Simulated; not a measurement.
AlTlF4 from LDA upwards

The starting cell is an entry of the Crystallography Open Database (1987):

```
Al Tl F
1.0
     3.64920    0.00000    0.00000
     0.00000    3.64920    0.00000
     0.00000    0.00000    6.41370
Al Tl F
1 1 4
Direct
  0.00000 0.00000 0.00000
  0.50000 0.50000 0.50000
  0.50000 0.00000 0.00000
  0.00000 0.50000 0.00000
  0.00000 0.00000 0.27370
  0.00000 0.00000 0.72630
```

Atoms and cell were relaxed at zero pressure with plane-wave PAW DFT (one set of PAW datasets, made under PBE, for all functionals; 420 eV; 8×8×4 Γ-centred mesh, fermi-dirac occupations of width 0.020 eV; no spin polarisation, no spin-orbit coupling, no dispersion correction), keeping the symmetry (P4/mmm, No. 123).

Q: Which functional gives the smallest cell, and how wide is the spread?

A: The relaxed conventional cells:

| functional | a (Å) | c (Å) | volume (Å³/atom) | formation energy (eV/atom) |
| --- | --- | --- | --- | --- |
| LDA | 3.591 | 6.173 | 13.27 | -3.179 |
| PBEsol | 3.650 | 6.327 | 14.05 | -2.966 |
| PBE | 3.703 | 6.486 | 14.82 | -2.972 |
| the entry | 3.649 | 6.414 | 14.23 | – |

LDA gives the smallest volume and PBE the largest, 11.7 % more, the usual order, since LDA overbinds and PBE's gradient terms loosen the lattice. Against the entry's volume: LDA -6.8 %, PBEsol -1.3 %, PBE +4.1 %; PBEsol comes nearest. The formation energies span 0.21 eV an atom, lowest under LDA.

Caveats: each relaxation keeps the start's symmetry, so a distorted cell may lie lower; computed cells are at 0 K with fixed nuclei, while the entry holds thermal expansion, often some tenths of a per cent in volume and more in soft crystals; no spin-orbit coupling, which moves formation energies of heavy elements; without dispersion the spacing of weakly bound layers is ill defined; formation energies are at zero smearing against the elements' usual phases under the same functional, gases as free molecules, uncorrected.

Cost: 4 timed runs behind this (inputs of 6 atoms) took 9.3 to 15 s of wall time each, on 2 threads of AMD EPYC 9R45 (Zen 5). Launch command: `dft run input.yaml --threads 2 --pin off --max-ram 5632MiB --backend cpu --events-out ev --progress --plain --runs-dir out`. The hosts were shared, and the program was a development build.
